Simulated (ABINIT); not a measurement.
Runs of ABINIT 10.8.3 (patched build) on HfN. It takes space group Fm-3m (No. 225, cubic). Conventional cell: a = 4.512 Å, b = 4.512 Å, c = 4.512 Å, α = 90.00°, β = 90.00°, γ = 90.00°. Hf (site symmetry m-3m) is surrounded by 6 N at 2.26 Å. Around N (site symmetry m-3m) lie 6 Hf at 2.26 Å. 

| task | level | potentials or basis | cell | k mesh | cutoff smearing ecutsm (Ha) | stop of the response cycle (tolvrs) | acoustic sum rule (asr) | cell freedom (optcell) | optimiser (ionmov) | gap on the mesh (eV) | pressure (GPa) | relaxed volume (Å³/atom) |
| --- | --- | --- | --- | --- | --- | --- | --- | --- | --- | --- | --- | --- |
| single point | LDA | PseudoDojo NC SR LDA v0.4.1 standard | cell relaxed | 8 × 8 × 8 | - | - | - | - | - | none | 0.0 | - |
| phonons | PBEsol | PseudoDojo NC SR PBEsol v0.4.1 standard | cell relaxed at zero pressure by an earlier run | 6 × 6 × 6, with 4 shifts | 0.5 | 1e-09 | 1 | - | - | - | -0.3 | - |
| relaxation of cell and atoms | LDA | PseudoDojo NC SR LDA v0.4.1 standard | relaxed | 8 × 8 × 8 | 0.5 | - | - | 2 | 2 | none | 0.0 | 11.00 |
| relaxation of cell and atoms | PBEsol | PseudoDojo NC SR PBEsol v0.4.1 standard | relaxed | 8 × 8 × 8 | 0.5 | - | - | 2 | 2 | none | 0.0 | (a) |
| single point | PBEsol | PseudoDojo NC SR PBEsol v0.4.1 standard | cell relaxed | 8 × 8 × 8 | - | - | - | - | - | none | 0.0 | - |

Alike in all rows: no spin polarisation; cutoff (eV) 1143; smearing fermi-dirac 0.05 eV.

Problem. Fill in the values left out.

Solution. (a) 11.38.

A k mesh can miss the band edges, and the runs leave out spin-orbit coupling on Hf.

A gap of «none» marks a metal or a gap under the smearing width.

Wall time of the runs: LDA single point (2 atoms), 6.9 s; PBEsol single point (2 atoms), 8.7 s; LDA cell relaxation (2 atoms), 27 s; PBEsol cell relaxation (2 atoms), 28 s; PBEsol phonon run, 75 s. They ran on 4 MPI ranks of Arm Neoverse V1 or Arm Neoverse V2. The times give a sense of scale, and aren't a controlled comparison. The hosts were shared with other jobs, which can slow a run.
